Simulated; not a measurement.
# What DFT gives for WN2

```yaml
crystal:
  lattice:
    - [1.45742, 2.52433, 0.00000]
    - [-1.45742, 2.52433, 0.00000]
    - [0.00000, -1.68289, 5.51367]
  atoms:
    - { symbol: W, position: [0.00000, 0.00000, 0.00000] }
    - { symbol: N, position: [0.17700, 0.17700, 0.53100] }
    - { symbol: N, position: [0.82300, 0.82300, 0.46900] }
```

Level: PBE, no spin polarisation; 420 eV; 11×11×11 Γ-centred mesh; fermi-dirac occupations (width 0.0604 eV); the program, fixed geometry.

Task: How is the charge shared?

Result: Bader charges in e: W +0.40, N -0.20. In the mean W gives up most and N takes most.

Task: What does the stress say?

Result: The pressure is -21.5 GPa (compression positive), so with the atoms held at these fractions the cell would first shrink. The principal stresses -23.7, -23.7, -16.9 GPa differ, so its shape would change too.

Task: Is it stable against the elements?

Result: 2.86 eV an atom against the elements' usual phases (free molecules for gases, crystals otherwise, with no correction for O₂ or N₂), so at this geometry it isn't bound against them. Relaxing would lower it.

Task: Which atom feels the largest force, and which way?

Result: The largest is on N2 (and as large on other atoms): 0.26 eV/Å, components (0.00, 0.00, 0.26). It makes 101° with the line to a nearest neighbour, N3 at 1.72 Å.

Task: Describe some of the short contacts.

Result: N–N at 1.72 Å: least valence density 1.04 e/Å³ and ELF 0.60 there. W–W at 2.91 Å: least valence density 0.34 e/Å³ and ELF 0.41 there. W–N at 2.93 Å: least valence density 0.14 e/Å³ and ELF 0.13 there. Both are smooth PAW fields, read partly inside the augmentation spheres.

Task: Is there a gap?

Result: It is a metal, with about 2.1 states/eV a cell as the mean within 0.25 eV of the Fermi level, mostly W d (60 %) and N p (27 %).

Origin: a database entry at a rescaled volume. Caveats: many states at the Fermi level without spin polarisation, so a magnetic state may lie lower; atoms or cell far from equilibrium.

Timing: the run behind this (3 atoms in its input) needed 29 s on one thread (processor not recorded). The program was a development build.
